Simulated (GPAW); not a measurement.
# ScSi in GPAW: convergence with k mesh

The system is ScSi.

```
Sc Si
1.0
     1.99696   -4.95349    0.00000
     1.99696    4.95349    0.00000
     0.00000    0.00000    3.66745
Sc Si
2 2
Direct
  0.86079 0.13921 0.25000
  0.13921 0.86079 0.75000
  0.58056 0.41944 0.25000
  0.41944 0.58056 0.75000
```

The cell is a database's computed one.

| Quantity | Value |
| --- | --- |
| Program | GPAW 26.7.0 |
| Task | convergence study |
| Functional | r2SCAN |
| Potentials or basis | GPAW PAW data sets (gpaw-data 1.2.1) |
| Cutoff | 600 eV |
| Basis | pw |
| k mesh | 2 × 2 × 2 |
| Occupations | fermi-dirac, width 0.05 eV |
| Spin | no spin polarisation |

These are the settings of the first run; the series varies k mesh, with any setting tied to it.

Hardware: 1 thread of Arm Neoverse V1 (shared host).

```csv
k mesh,"energy less the tightest run, at zero smearing (meV/atom)",pressure (GPa),largest force (eV/Å),SCF cycles,CPU time (s),peak memory (GiB)
2 × 2 × 2,21.97,-0.73,0.647,12,34,0.28
3 × 3 × 3,5.70,-0.19,0.200,12,53,0.29
4 × 4 × 4,-10.04,-0.08,0.135,12,120,0.3
5 × 5 × 5,-2.21,-0.02,0.044,13,210,0.33
6 × 6 × 6,3.15,0.01,0.048,13,360,0.38
7 × 7 × 7,0.00,-0.03,0.029,13,530,0.43
```

Against the tightest run, the pressure stays within 0.1 GPa from 4 × 4 × 4 on. Not settled before the last step: the energy (to 1 meV/atom), the largest force (to 0.005 eV/Å). Meshes of other sizes hit other points, so gaps and Fermi surfaces needn't settle smoothly. The tightest run that finished is the yardstick and may itself not be fully converged.

Caveat, for the tightest run too: the PAW data sets were made with another functional, which shifts forces and pressure a little.
